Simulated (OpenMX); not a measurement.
# CrSBr (Pmmn) in OpenMX: reference runs

Aim: a first look at CrSBr with PBE, on the cell as given and on a disturbed one.

Program: OpenMX 3.8.5. These are calculated values, not measurements. Logs are shortened: lines on timing, memory, paths and dates and some standing lists are left out, and cuts for length are marked.

### 1 The structure

It takes space group Pmmn (No. 59, orthorhombic). The conventional cell has a = 3.540 Å, b = 4.755 Å, c = 8.394 Å, α = 90.00°, β = 90.00°, γ = 90.00°. Around Br (site symmetry mm2) lie 2 Cr at 2.51 Å. Cr (site symmetry mm2) has 4 S at 2.39 to 2.42 Å and 2 Br at 2.51 Å as nearest neighbours. S (site symmetry mm2) is surrounded by 4 Cr at 2.39 to 2.42 Å.

The cell is a database's computed one.

### 2 Single point, PBE, collinear spin, ferromagnetic start

The input, CrSBr.dat:

```
System.CurrrentDirectory             ./
System.Name                          CrSBr
DATA.PATH                            ./DFT_DATA13
level.of.stdout                      1
level.of.fileout                     0
Species.Number                       3
<Definition.of.Atomic.Species
  Br  Br7.0-s3p2d2           Br_PBE13
  Cr  Cr6.0-s3p2d2           Cr_PBE13
  S   S7.0-s2p2d1f1          S_PBE13
Definition.of.Atomic.Species>

Atoms.Number                         6
Atoms.SpeciesAndCoordinates.Unit     FRAC
<Atoms.SpeciesAndCoordinates
    1  Br    0.5000000000    0.5000000000    0.3340421400   3.500  3.500
    2  Br    0.0000000000    0.0000000000    0.6659578600   3.500  3.500
    3  Cr    0.0000000000    0.5000000000    0.1212566000   8.500  5.500
    4  Cr    0.5000000000    0.0000000000    0.8787434000   8.500  5.500
    5  S     0.0000000000    0.0000000000    0.0704985700   3.000  3.000
    6  S     0.5000000000    0.5000000000    0.9295014300   3.000  3.000
Atoms.SpeciesAndCoordinates>

Atoms.UnitVectors.Unit               Ang
<Atoms.UnitVectors
     3.5404561400    0.0000000000    0.0000000000
     0.0000000000    4.7554718500    0.0000000000
     0.0000000000    0.0000000000    8.3940423500
Atoms.UnitVectors>

scf.XcType                           GGA-PBE
scf.SpinPolarization                 on
scf.ElectronicTemperature            580.226
scf.energycutoff                     400.0
scf.maxIter                          160
scf.EigenvalueSolver                 band
scf.Kgrid                            9 7 3
scf.Mixing.Type                      rmm-diisk
scf.Init.Mixing.Weight               0.01
scf.Min.Mixing.Weight                0.001
scf.Max.Mixing.Weight                0.2
scf.Mixing.History                   40
scf.Mixing.StartPulay                15
scf.criterion                        1.0e-8
scf.stress.tensor                    on
MD.Type                              nomd
```

Potentials or basis: OpenMX 2013 PBE set, Br7.0-s3p2d2, Cr6.0-s3p2d2, S7.0-s2p2d1f1, grid cutoff 400 Ry.

Launch:

```sh
openmx CrSBr.dat -nt 1 > CrSBr.std
```

CrSBr.out:

```text
Required cutoff energy (Ryd) for 3D-grids = 400.0000
      Used cutoff energy (Ryd) for 3D-grids = 388.9396, 383.2577, 392.2471
  Num. of grids of a-, b-, and c-axes = 42, 56, 100

  Num.Grid1.    42
  Num.Grid2.    56
  Num.Grid3.   100

  Cell_Volume =    953.719137056941 (Bohr^3)
  GridVol     =      0.004054928304 (Bohr^3)
  Cell vectors (bohr) of the grid cell (gtv)
    gtv_a =  0.159297428076,  0.000000000000,  0.000000000000
    gtv_b =  0.000000000000,  0.160473906123,  0.000000000000
    gtv_c =  0.000000000000,  0.000000000000,  0.158624399780
    |gtv_a| =  0.159297428076
    |gtv_b| =  0.160473906123
    |gtv_c| =  0.158624399780

***********************************************************

***********************************************************
                  SCF history at MD= 1
***********************************************************

   SCF=   1  NormRD=  1.000000000000  Uele= -47.527934348133
   SCF=   2  NormRD=  4.517297874304  Uele= -47.550653591174
   SCF=   3  NormRD=  4.511560455123  Uele= -47.551992099387
   SCF=   4  NormRD=  3.446070555167  Uele= -47.820108524861
   SCF=   5  NormRD=  2.821327879637  Uele= -47.810495067482
   SCF=   6  NormRD=  2.323652823710  Uele= -47.776032570091
   SCF=   7  NormRD=  1.914750620960  Uele= -47.747844530647
   SCF=   8  NormRD=  1.578111279983  Uele= -47.726574792098
   SCF=   9  NormRD=  1.301073027542  Uele= -47.710674841384
   SCF=  10  NormRD=  1.073171714588  Uele= -47.698816827606
[... 9 lines left out ...]
   SCF=  20  NormRD=  0.001693325843  Uele= -47.668777476904
   SCF=  21  NormRD=  0.000250982486  Uele= -47.668839207570
   SCF=  22  NormRD=  0.000156427135  Uele= -47.668828208149
   SCF=  23  NormRD=  0.000016444328  Uele= -47.668748555589
   SCF=  24  NormRD=  0.000004760848  Uele= -47.668757987636
   SCF=  25  NormRD=  0.000004065349  Uele= -47.668756140060
   SCF=  26  NormRD=  0.000004946528  Uele= -47.668756352723
   SCF=  27  NormRD=  0.000000179106  Uele= -47.668756950846
   SCF=  28  NormRD=  0.000000025897  Uele= -47.668756810050
   SCF=  29  NormRD=  0.000000005341  Uele= -47.668756808273

***********************************************************
        Total energy (Hartree) at MD = 1
***********************************************************

  Uele.        -47.668756808273

  Ukin.         97.150216506411
  UH0.       -1711.801081637329
  UH1.           0.018307035075
  Una.        -101.797020067844
  Unl.          -3.029167553949
  Uxc0.        -19.604369824990
  Uxc1.        -15.277574285554
  Ucore.      1530.004789236816
  Uhub.          0.000000000000
  Ucs.           0.000000000000
  Uzs.           0.000000000000
  Uzo.           0.000000000000
  Uef.           0.000000000000
  UvdW           0.000000000000
  Utot.       -224.335900591363

  Note:
[... 19 lines left out ...]
  (see also PRB 72, 045121(2005) for the energy contributions)

  Chemical potential (Hartree)      -0.205621986509

***********************************************************
           Eigenvalues (Hartree) of SCF KS-eq.
***********************************************************

   Chemical Potential (Hatree) =  -0.20562198650850
   Number of States            =  53.99999999999995
   Eigenvalues
              Up-spin           Down-spin

   kloop=0
   k1=  -0.44444 k2=  -0.42857 k3=  -0.33333

    1   -2.88971231220595  -2.77216659239531
    2   -2.88971135487025  -2.77216538346257
    3   -1.83894013087612  -1.72261215741143
    4   -1.83892594714507  -1.72259263976215
    5   -1.83795368198154  -1.72178281166391
    6   -1.83794591045804  -1.72177131031658
[... 28 lines left out ...]
   35    0.02536738953208   0.04243261541732
   36    0.03634581455891   0.04786809281518
   [... 80 higher levels ...]

   kloop=1
   k1=  -0.44444 k2=  -0.42857 k3=   0.00000

    1   -2.88971200091715  -2.77216581603955
    2   -2.88971177406373  -2.77216548963551
    3   -1.83894037466453  -1.72261195519750
    4   -1.83892528766811  -1.72259147204825
    5   -1.83795249063201  -1.72178301542930
    6   -1.83794644319333  -1.72177231859824
[... 28 lines left out ...]
   35    0.01976933973842   0.02969529518368
   36    0.02275787537339   0.03297277145925
   [... 80 higher levels ...]

   [... 92 further k-points ...]

   kloop=94
   k1=   0.00000 k2=  -0.00000 k3=   0.00000

    1   -2.88981294901138  -2.77227733304859
    2   -2.88976993245956  -2.77224319829936
    3   -1.83925882705026  -1.72296132265723
    4   -1.83862646793013  -1.72222026048220
    5   -1.83786029368835  -1.72177367339749
    6   -1.83753650293385  -1.72135166567573
[... 28 lines left out ...]
   35   -0.01923906483953   0.00062369400549
   36    0.01149635431693   0.02746857191133
   [... 80 higher levels ...]

***********************************************************
                   Mulliken populations
***********************************************************

  Total spin moment (muB)   6.000000006

                    Up spin      Down spin     Sum           Diff
      1   Br      3.582300780  3.595235914   7.177536694  -0.012935134
      2   Br      3.582300780  3.595235914   7.177536694  -0.012935134
      3   Cr      8.386481657  5.134359320  13.520840977   3.252122337
      4   Cr      8.386481657  5.134359320  13.520840977   3.252122337
      5    S      3.031217565  3.270404765   6.301622330  -0.239187200
      6    S      3.031217565  3.270404765   6.301622330  -0.239187200

 Sum of MulP: up   =    30.00000 down          =    24.00000
              total=    54.00000 ideal(neutral)=    54.00000

  Decomposed Mulliken populations

    1   Br          Up spin      Down spin     Sum           Diff
            multiple
  s           0    0.974143297  0.977071970   1.951215267  -0.002928673
   sum over m      0.974143297  0.977071970   1.951215267  -0.002928673
  s           1   -0.000935341 -0.001216009  -0.002151350   0.000280669
   sum over m     -0.000935341 -0.001216009  -0.002151350   0.000280669
  s           2   -0.001016288 -0.000509927  -0.001526215  -0.000506362
   sum over m     -0.001016288 -0.000509927  -0.001526215  -0.000506362
   sum over m+mul  0.972191668  0.975346034   1.947537703  -0.003154366
  px          0    0.800837138  0.830711919   1.631549057  -0.029874781
  py          0    0.949954577  0.901323899   1.851278477   0.048630678
  pz          0    0.800115526  0.842264202   1.642379727  -0.042148676
   sum over m      2.550907241  2.574300020   5.125207261  -0.023392779
  px          1    0.004025033  0.002924781   0.006949814   0.001100252
  py          1    0.003223204  0.003288018   0.006511221  -0.000064814
  pz          1    0.003996640  0.003697808   0.007694448   0.000298832
   sum over m      0.011244877  0.009910606   0.021155483   0.001334270
   sum over m+mul  2.562152118  2.584210626   5.146362744  -0.022058508
  d3z^2-r^2   0    0.009801242  0.007221344   0.017022586   0.002579898
  dx^2-y^2    0    0.005481145  0.004123048   0.009604193   0.001358097
  dxy         0    0.007926829  0.003520869   0.011447698   0.004405960
[... 112 lines left out ...]
   sum over m      0.009165903  0.009361680   0.018527583  -0.000195776
   sum over m+mul  0.915511099  0.930981621   1.846492720  -0.015470522
  px          0    0.662089660  0.750591000   1.412680660  -0.088501340
  py          0    0.648543652  0.727869746   1.376413398  -0.079326093
  pz          0    0.692314552  0.771041962   1.463356514  -0.078727410
   sum over m      2.002947864  2.249502708   4.252450572  -0.246554844
  px          1    0.005484829  0.009565869   0.015050698  -0.004081040
  py          1    0.006377909  0.008634299   0.015012208  -0.002256390
  pz          1    0.008347758  0.010501562   0.018849320  -0.002153804
   sum over m      0.020210496  0.028701730   0.048912226  -0.008491234
   sum over m+mul  2.023158361  2.278204438   4.301362798  -0.255046077
  d3z^2-r^2   0    0.017523948  0.009482777   0.027006725   0.008041172
  dx^2-y^2    0    0.020616147  0.007232026   0.027848172   0.013384121
  dxy         0    0.024816556  0.015867451   0.040684007   0.008949105
  dxz         0    0.013780302  0.007827190   0.021607492   0.005953111
  dyz         0    0.022149166  0.011335598   0.033484764   0.010813568
   sum over m      0.098886118  0.051745042   0.150631160   0.047141076
   sum over m+mul  0.098886118  0.051745042   0.150631160   0.047141076
  f5z^2-3r^2  0    0.002937644  0.005575774   0.008513418  -0.002638130
  f5xz^2-xr^2 0   -0.001009641 -0.000743974  -0.001753615  -0.000265666
  f5yz^2-yr^2 0   -0.001289796 -0.000298331  -0.001588127  -0.000991465
  fzx^2-zy^2  0    0.001607488  0.002813296   0.004420784  -0.001205808
  fxyz        0   -0.003075275 -0.000231373  -0.003306647  -0.002843902
  fx^3-3*xy^2 0   -0.003240666  0.003374255   0.000133589  -0.006614920
  f3yx^2-y^3  0   -0.002267768 -0.001015982  -0.003283750  -0.001251786
   sum over m     -0.006338013  0.009473665   0.003135652  -0.015811678
   sum over m+mul -0.006338013  0.009473665   0.003135652  -0.015811678

    6    S          Up spin      Down spin     Sum           Diff
            multiple
  s           0    0.906345196  0.921619941   1.827965137  -0.015274745
   sum over m      0.906345196  0.921619941   1.827965137  -0.015274745
  s           1    0.009165903  0.009361680   0.018527583  -0.000195776
   sum over m      0.009165903  0.009361680   0.018527583  -0.000195776
   sum over m+mul  0.915511099  0.930981621   1.846492720  -0.015470522
  px          0    0.662089660  0.750591000   1.412680660  -0.088501340
  py          0    0.648543652  0.727869746   1.376413398  -0.079326093
  pz          0    0.692314552  0.771041962   1.463356514  -0.078727410
   sum over m      2.002947864  2.249502708   4.252450572  -0.246554844
  px          1    0.005484829  0.009565869   0.015050698  -0.004081040
  py          1    0.006377909  0.008634299   0.015012208  -0.002256390
  pz          1    0.008347758  0.010501562   0.018849320  -0.002153804
   sum over m      0.020210496  0.028701730   0.048912226  -0.008491234
   sum over m+mul  2.023158360  2.278204438   4.301362798  -0.255046077
  d3z^2-r^2   0    0.017523948  0.009482777   0.027006725   0.008041172
  dx^2-y^2    0    0.020616147  0.007232026   0.027848172   0.013384121
  dxy         0    0.024816556  0.015867451   0.040684007   0.008949105
  dxz         0    0.013780302  0.007827190   0.021607492   0.005953111
  dyz         0    0.022149166  0.011335598   0.033484764   0.010813568
   sum over m      0.098886118  0.051745042   0.150631160   0.047141076
   sum over m+mul  0.098886118  0.051745042   0.150631160   0.047141076
  f5z^2-3r^2  0    0.002937644  0.005575774   0.008513418  -0.002638130
  f5xz^2-xr^2 0   -0.001009641 -0.000743974  -0.001753615  -0.000265666
  f5yz^2-yr^2 0   -0.001289796 -0.000298331  -0.001588127  -0.000991465
  fzx^2-zy^2  0    0.001607488  0.002813296   0.004420784  -0.001205808
  fxyz        0   -0.003075275 -0.000231373  -0.003306647  -0.002843902
  fx^3-3*xy^2 0   -0.003240666  0.003374255   0.000133589  -0.006614920
  f3yx^2-y^3  0   -0.002267768 -0.001015982  -0.003283750  -0.001251786
   sum over m     -0.006338013  0.009473665   0.003135652  -0.015811678
   sum over m+mul -0.006338013  0.009473665   0.003135652  -0.015811678

***********************************************************
       xyz-coordinates (Ang) and forces (Hartree/Bohr)
***********************************************************

<coordinates.forces
  6
    1    Br     1.77023   2.37774   2.80396   0.000000000081  0.000000000454  0.003780290318
    2    Br     0.00000   0.00000   5.59008   0.000000000048 -0.000000000454 -0.003780290317
    3    Cr     0.00000   2.37774   1.01783   0.000000000359 -0.000000000650 -0.000836115665
    4    Cr     1.77023   0.00000   7.37621  -0.000000000445  0.000000000650  0.000836115663
    5     S     0.00000   0.00000   0.59177  -0.000000000036  0.000000000438 -0.000413476606
    6     S     1.77023   2.37774   7.80227  -0.000000000005 -0.000000000438  0.000413476605
coordinates.forces>

***********************************************************
       Fractional coordinates of the final structure
***********************************************************

     1     Br     0.50000000000000   0.50000000000000   0.33404214000000
     2     Br     0.00000000000000   0.00000000000000   0.66595786000000
     3     Cr     0.00000000000000   0.50000000000000   0.12125660000000
     4     Cr     0.50000000000000   0.00000000000000   0.87874340000000
     5      S     0.00000000000000   0.00000000000000   0.07049857000000
     6      S     0.50000000000000   0.50000000000000   0.92950143000000
```

Run time: 7.3 min. Hardware: 1 thread of Arm Neoverse V2, shared host; peak memory 1.8 GiB.

Results:

* Free energy: -6104.4916 eV
* Pressure: 1.2 GPa
* Largest force: 0.194 eV/Å
* Band gap on the k mesh: 0.32 eV, direct
* Net moment: 6.00 μB per cell
* Site moments: Br -0.01; Cr +3.25; S -0.24 μB
* Mulliken charges: Br -0.18; Cr +0.48; S -0.30 e

Forces in eV/Å, atoms in the order of the input:
```
Br   0.000  0.000  0.194
Br   0.000  0.000 -0.194
Cr   0.000  0.000 -0.043
Cr   0.000  0.000  0.043
S    0.000  0.000 -0.021
S    0.000  0.000  0.021
```

Caveat: Mulliken charges move with the basis; an odd mesh through Γ misses points on the zone boundary, where band edges often lie; the basis of atomic orbitals isn't converged, which shifts pressures, moduli and gaps; only a ferromagnetic start was run, and an antiferromagnetic order may lie lower in energy.

### 3 Single point, PBE, collinear spin, ferromagnetic start (atoms moved at random, drawn with an rms of 0.05 Å)

CrSBr.dat, as its differences from that of step 2:

```diff
@@ -4,3 +4,3 @@
 level.of.stdout                      1
-level.of.fileout                     0
+level.of.fileout                     1
 Species.Number                       3
@@ -15,8 +15,8 @@
 <Atoms.SpeciesAndCoordinates
-    1  Br    0.5000000000    0.5000000000    0.3340421400   3.500  3.500
-    2  Br    0.0000000000    0.0000000000    0.6659578600   3.500  3.500
-    3  Cr    0.0000000000    0.5000000000    0.1212566000   8.500  5.500
-    4  Cr    0.5000000000    0.0000000000    0.8787434000   8.500  5.500
-    5  S     0.0000000000    0.0000000000    0.0704985700   3.000  3.000
-    6  S     0.5000000000    0.5000000000    0.9295014300   3.000  3.000
+    1  Br    0.5081990000    0.5059030000    0.3386680000   3.500  3.500
+    2  Br    0.0038850000   -0.0075520000    0.6628280000   3.500  3.500
+    3  Cr   -0.0067000000    0.4926290000    0.1295340000   8.500  5.500
+    4  Cr    0.4812820000   -0.0133100000    0.8755940000   8.500  5.500
+    5  S    -0.0099430000   -0.0105310000    0.0714440000   3.000  3.000
+    6  S     0.5043800000    0.4999750000    0.9316930000   3.000  3.000
 Atoms.SpeciesAndCoordinates>
```

Potentials or basis: OpenMX 2013 PBE set, Br7.0-s3p2d2, Cr6.0-s3p2d2, S7.0-s2p2d1f1, grid cutoff 400 Ry.

Launch:

```sh
openmx CrSBr.dat -nt 1 > CrSBr.std
```

It took 8 min on 1 thread of Arm Neoverse V2, shared host; peak memory 1.8 GiB.

It converged, with:

```yaml
Free_energy: -6104.4299 eV
Pressure: 0.7 GPa
Largest_force: 0.806 eV/Å
Band_gap_on_the_k_mesh: 0.28 eV, indirect (least direct gap 0.28 eV)
Net_moment: 6.00 μB per cell
Site_moments: Br -0.01; Cr +3.27, +3.26; S -0.26, -0.25 μB
Mulliken_charges: Br -0.18; Cr +0.48, +0.49; S -0.30 e
```

Forces on the atoms (eV/Å):
```
Br  -0.255 -0.080  0.363
Br  -0.302 -0.011 -0.182
Cr   0.407  0.035 -0.695
Cr   0.474  0.347  0.434
S   -0.059  0.252 -0.148
S   -0.264 -0.560  0.217
```

Levels at points of the mesh, in eV from the valence-band top:
Spin up:
```tsv
k point	band 26	band 27	band 28	band 29	band 30	band 31	band 32	band 33	band 34	band 35
(0.00, 0.00, 0.00)	-1.19	-1.11	-0.62	-0.19	-0.15	0.38	0.55	1.67	1.79	5.10
```
Spin down:
```
           k point  band 21  band 22  band 23  band 24  band 25  band 26  band 27  band 28
(0.00, 0.00, 0.00)    -2.16    -1.29    -0.78    -0.62     1.21     1.37     1.41     2.12
```

Caveat: Mulliken charges move with the basis; an odd mesh through Γ misses points on the zone boundary, where band edges often lie; the basis of atomic orbitals isn't converged, which shifts pressures, moduli and gaps; only a ferromagnetic start was run, and an antiferromagnetic order may lie lower in energy.

### 4 Against experiment

Step 2. The gap isn't set beside the measured one, since this odd mesh misses points on the zone boundary.
